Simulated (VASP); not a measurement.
The system is TaN.

```
CELL_PARAMETERS angstrom
3.04800 0.00000 0.00000
-1.52400 2.63965 0.00000
0.00000 0.00000 4.91800
ATOMIC_POSITIONS crystal
Ta 0.00000 0.00000 0.00000
Ta 0.00000 0.00000 0.50000
N 0.33333 0.66667 0.25000
N 0.66667 0.33333 0.75000
```

Base run:

| Item | Value |
| --- | --- |
| Program | VASP 6.6.1 |
| Functional | r2SCAN |
| Potentials or basis | VASP PAW PBE potentials, release 64 (Ta_pv, N) |
| Cutoff | 520 eV |
| k mesh | 7 × 7 × 4 |
| Occupations | gaussian, width 0.05 eV |
| Spin | collinear spin, antiferromagnetic start |
| Starting moments | [0.5, -0.5, 0.0, 0.0] μB |
| Hubbard terms | Ta d U = 6 eV |

Its results: band gap on the k mesh none (metal or under the smearing width); pressure 80.5 GPa; net moment 0.00 μB per cell.

Q: The run is repeated on the same cell with these changes: hubbard terms from Ta d U = 6 eV to Ta d U = 8 eV. What comes out?

A: Band gap on the k mesh none (metal or under the smearing width); pressure 89.8 GPa; net moment 0.00 μB per cell; site moments Ta +0.15, -0.15; N +0.00 μB.

Caveats: the pressure on the cell as given is tens of GPa; the PAW data sets were made with another functional, which shifts forces and pressure a little.

Of two timed runs behind this (r2SCAN+U single point; inputs of 4 atoms), the shorter needed 7.4 min of wall time and the longer 7.9 min, on one MPI rank of AMD EPYC 7R43 (Zen 3). Launch command: `mpirun -np 1 vasp_std > vasp.out`. The hosts were shared with other jobs, which can slow a run.
